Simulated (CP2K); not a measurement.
Wanted: the native input for a CP2K 2026.2 run.

- Task: single point
- Functional: PBEsol
- Potentials or basis: GTH_POTENTIALS Ni GTH-PBE-q18; POTENTIAL_UZH O GTH-PBE-q6; TZVP-MOLOPT-SR-GTH, TZVP-MOLOPT-PBE-GTH basis
- Density cutoff: 8163 eV
- k mesh: 11 × 11 × 11
- Occupations: fermi-dirac, width 0.05 eV
- Spin: collinear spin, ferromagnetic start
- Starting moments: [2.5, 0.0] μB
- SCF solver: diagonalisation with k points
- Quickstep method: GPW
- EPS_DEFAULT: 1.0E-10
- EPS_SCF: 1.0E-6
- MAX_SCF: 150
- SCF_GUESS: ATOMIC
- k points reduced by the point group: yes
- Mesh centred on Gamma: yes
- CHOLESKY: OFF
- EPS_EIGVAL: 1.0E-7
- MIXING METHOD: PULAY_MIXING
- MIXING ALPHA: 0.25
- NBUFFER: 5
- NGRIDS: 4
- Basis sets: Ni TZVP-MOLOPT-SR-GTH-q18, O TZVP-MOLOPT-PBE-GTH-q6
- Potentials: Ni GTH-PBE-q18 of GTH_POTENTIALS, O GTH-PBE-q6 of POTENTIAL_UZH
- MULTIPLICITY of the start: 3
- ADDED_MOS: [13, 15]
- REL_CUTOFF (Ry): 60 Ry
- MIXING BETA (1/bohr): 1.5 1/bohr
- CUTOFF of the grids: 600 Ry

NiO:

```
Ni O
1.0
     2.94991    0.00000    0.00000
     1.47496    2.55470    0.00000
     1.47496    0.85157    2.40859
Ni O
1 1
Direct
  0.00000 0.00000 0.00000
  0.50000 0.50000 0.50000
```

One way to write it, as run:

nio_scf.inp

```
&GLOBAL
  PROJECT nio_scf
  RUN_TYPE ENERGY_FORCE
  PRINT_LEVEL LOW
&END GLOBAL
&FORCE_EVAL
  METHOD QS
  STRESS_TENSOR ANALYTICAL
  &DFT
    BASIS_SET_FILE_NAME BASIS_MOLOPT_UCL
    BASIS_SET_FILE_NAME BASIS_MOLOPT_UZH
    POTENTIAL_FILE_NAME GTH_POTENTIALS
    UKS T
    MULTIPLICITY 3
    &MGRID
      CUTOFF 600
      REL_CUTOFF 60
      NGRIDS 4
    &END MGRID
    &QS
      METHOD GPW
      EPS_DEFAULT 1.0E-10
    &END QS
    &KPOINTS
      SCHEME MONKHORST-PACK 11 11 11
      GAMMA_CENTERED T
      SYMMETRY T
      SYMMETRY_BACKEND SPGLIB
    &END KPOINTS
    &SCF
      SCF_GUESS ATOMIC
      EPS_SCF 1.0E-6
      MAX_SCF 150
      ADDED_MOS 13 15
      CHOLESKY OFF
      EPS_EIGVAL 1.0E-7
      &DIAGONALIZATION ON
        ALGORITHM STANDARD
      &END DIAGONALIZATION
      &MIXING ON
        METHOD PULAY_MIXING
        ALPHA 0.25
        BETA 1.5
        NBUFFER 5
      &END MIXING
      &SMEAR ON
        METHOD FERMI_DIRAC
        ELECTRONIC_TEMPERATURE 580.23
      &END SMEAR
    &END SCF
    &XC
      &XC_FUNCTIONAL
        &PBE
          PARAMETRIZATION PBESOL
        &END PBE
      &END XC_FUNCTIONAL
    &END XC
    &PRINT
      &KPOINTS ON
      &END KPOINTS
      &MULLIKEN ON
      &END MULLIKEN
      &MO ON
        ENERGIES T
        OCCUPATION_NUMBERS T
        &EACH
          QS_SCF 0
        &END EACH
        ADD_LAST NUMERIC
      &END MO
    &END PRINT
  &END DFT
  &SUBSYS
    &CELL
      A 2.9499103910 0.0000000000 0.0000000000
      B 1.4749551955 2.5546973375 0.0000000000
      C 1.4749551955 0.8515657792 2.4085917483
      PERIODIC XYZ
    &END CELL
    &COORD
      SCALED
      Ni  0.0000000000 0.0000000000 0.0000000000
      O   0.5000000000 0.5000000000 0.5000000000
    &END COORD
    &KIND Ni
      BASIS_SET TZVP-MOLOPT-SR-GTH-q18
      POTENTIAL GTH-PBE-q18
      MAGNETIZATION 2.5
    &END KIND
    &KIND O
      BASIS_SET TZVP-MOLOPT-PBE-GTH-q6
      POTENTIAL GTH-PBE-q6
      POTENTIAL_FILE_NAME POTENTIAL_UZH
    &END KIND
    &PRINT
      &ATOMIC_COORDINATES ON
      &END ATOMIC_COORDINATES
      &CELL ON
      &END CELL
      &SYMMETRY ON
      &END SYMMETRY
    &END PRINT
  &END SUBSYS
  &PRINT
    &FORCES ON
    &END FORCES
    &STRESS_TENSOR ON
    &END STRESS_TENSOR
  &END PRINT
&END FORCE_EVAL
```

Potentials or basis: GTH_POTENTIALS Ni GTH-PBE-q18; POTENTIAL_UZH O GTH-PBE-q6; TZVP-MOLOPT-SR-GTH, TZVP-MOLOPT-PBE-GTH basis.

The run is started by

```sh
$ OMP_NUM_THREADS=1 cp2k.psmp -i nio_scf.inp -o nio_scf.out
```

It gave:

```
Pressure         : -2.9 GPa
Net moment       : 1.76 μB per cell
Absolute moment  : 1.77 μB per cell
Site moments     : Ni +1.48; O +0.28 μB
Mulliken charges : Ni +0.96; O -0.96 e
```

Caveat: Mulliken charges move with the basis; the potentials were made for another functional, which shifts forces and pressure; the basis of atomic orbitals isn't converged, which shifts pressures, moduli and gaps; a cell with one magnetic atom can't hold antiferromagnetic order, which such compounds often take.

It took 7.7 min on 1 thread of Intel(R) Xeon(R) 6975P-C (Granite Rapids), on a shared host, peak memory 0.42 GiB.
